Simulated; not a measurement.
Ti$_{2}$C at several levels of theory

One geometry, relaxed with PBE, and single points on it; plane waves with PAW potentials, scalar-relativistic unless the row names spin-orbit coupling. No spin polarisation. Meshes are on the primitive cell of 3 atoms. Gaps are the least over mesh and band path; pressure is positive in compression. Smearing is Gaussian, 0.10 eV.

```xyz
3
Lattice="1.5418 0.8901 4.8273 -1.5418 0.8901 4.8273 0.0000 -1.7803 4.8273" Properties=species:S:1:pos:R:3 pbc="T T T"
Ti    0.0000    0.0000    3.5526
Ti    0.0000    0.0000   10.9294
C     0.0000    0.0000    7.2410
```

| level | cutoff (eV) | k mesh | gap (eV) | pressure (GPa) | rough cost with bands (core-min) |
| --- | --- | --- | --- | --- | --- |
| PBE | 420 | 18×18×18 | 0 | 0.0 | 1.9 |

**Question.** What do r2SCAN, LDA give on the same cell?

**Answer.**
```csv
level,cutoff (eV),k mesh,gap (eV),pressure (GPa),rough cost with bands (core-min)
r2SCAN,500,18×18×18,0,-1.0,2.9
LDA,420,18×18×18,0,-9.8,2
```

Hardware used for the timed runs behind this: one thread of Intel Xeon Platinum 8259CL (Skylake/Cascade Lake) or Intel Xeon at 2.7 GHz. The hosts were shared, and the program was a development build.
